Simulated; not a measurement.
# HfO₂ + PbO → HfPbO₃

All three solids are relaxed on PAW files, and every method takes those cells: HfPbO₃ in Pm-3m, a = 4.12 Å, b = 4.12 Å, c = 4.12 Å, α = 90.00°, β = 90.00°, γ = 90.00°, 6×6×6 k mesh, smearing 0.02 eV; HfO₂ in Fm-3m, a = 5.04 Å, b = 5.04 Å, c = 5.04 Å, α = 90.00°, β = 90.00°, γ = 90.00°, 9×9×9 k mesh, smearing 0.02 eV; PbO in P4/nmm, a = 3.99 Å, b = 3.99 Å, c = 5.08 Å, α = 90.00°, β = 90.00°, γ = 90.00°, 6×6×5 k mesh, smearing 0.02 eV.

The product's cell, then the reactants':

```xyz
5
Lattice="4.1189 0.0000 0.0000 0.0000 4.1189 0.0000 0.0000 0.0000 4.1189" Properties=species:S:1:pos:R:3 pbc="T T T"
Hf    2.0594    2.0594    2.0594
Pb    0.0000    0.0000    0.0000
O     0.0000    2.0594    2.0594
O     2.0594    0.0000    2.0594
O     2.0594    2.0594    0.0000
```

```yaml
crystal:
  lattice:
    - [0.00000, 2.52191, 2.52191]
    - [2.52191, 0.00000, 2.52191]
    - [2.52191, 2.52191, 0.00000]
  atoms:
    - { symbol: Hf, position: [0.00000, 0.00000, 0.00000] }
    - { symbol: O, position: [0.25000, 0.25000, 0.25000] }
    - { symbol: O, position: [0.75000, 0.75000, 0.75000] }
```

```
CELL_PARAMETERS angstrom
3.98747 0.00000 0.00000
0.00000 3.98747 0.00000
0.00000 0.00000 5.08038
ATOMIC_POSITIONS crystal
Pb 0.00000 0.50000 0.23314
Pb 0.50000 0.00000 0.76686
O 0.00000 0.00000 0.00000
O 0.50000 0.50000 0.00000
```

Level of theory: DFT with PBEsol, scalar-relativistic, in the program; no spin polarisation. LAPW: all electrons, basis error target 0.5 meV/atom; PAW: frozen-core files, cutoff 420 eV.

Energies are at zero smearing and zero temperature. The structures come from databases; a reactant may be hypothetical or may itself decompose, and needn't be the lowest polymorph.

Spin–orbit coupling is left out, which matters for the heavy atoms. The PAW files were made under PBE.

Q: What is the reaction energy per atom of the product, by each method?

A: LAPW +12.5 meV/atom; PAW +12.3 meV/atom. The product is not favoured against these reactants.

Q: How does the volume change, and what would pressure do?

A: It changes by -3.6 %, so pressure favours the product.

Run times: 6 timed runs behind this (inputs of 3 to 5 atoms) needed 5.8 to 21 s of wall time each (median 11 s), on 2 threads of Intel Xeon Platinum 8488C (Sapphire Rapids). Launch command: `dft run input.yaml --threads 2 --pin off --max-ram 5120MiB --backend cpu --events-out ev --progress --plain --runs-dir out`. The hosts were shared, and the program was a development build.
